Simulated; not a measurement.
HgO: computed properties

Theory: DFT PBE+D3(BJ), scalar-relativistic, plane waves, PAW.

Settings: cutoff 420 eV, Γ-centred mesh 14×14×14 on the computed 2-atom cell, Gaussian smearing of 0.10 eV; no spin polarisation.

The structure is relaxed at this level of theory with its symmetry kept. This rock-salt form isn't the usual stable structure of the compound.

```yaml
crystal:
  lattice:
    - [0.00000, 2.43985, 2.43985]
    - [2.43985, 0.00000, 2.43985]
    - [2.43985, 2.43985, 0.00000]
  atoms:
    - { symbol: Hg, position: [0.00000, 0.00000, 0.00000] }
    - { symbol: O, position: [0.50000, 0.50000, 0.50000] }
```

| Property | Result |
| --- | --- |
| Space group | Fm-3m (No. 225) |
| Volume per atom | 14.52 Å³ |
| Kohn–Sham band gap | none (metal) |
| Density of states at the Fermi level | 0.38 states/eV per cell |
| Löwdin character within 0.5 eV of the Fermi level | O 2p 76 %, Hg 5d 19 % |
| Bulk modulus | 122 GPa |
| Its pressure derivative | 5.1 |
| Bader charges (e) | Hg (1 in the cell) 0.93, O (1 in the cell) -0.93 |

Spin-orbit coupling is left out, which matters for the bands of heavy elements.

Closed-shell ions balance this formula, so the missing gap can be the error of a semilocal functional.

Cost: 9 runs of about 0.63 core-minutes in all, on Intel Xeon 6975P-C (Granite Rapids) (shared hosts).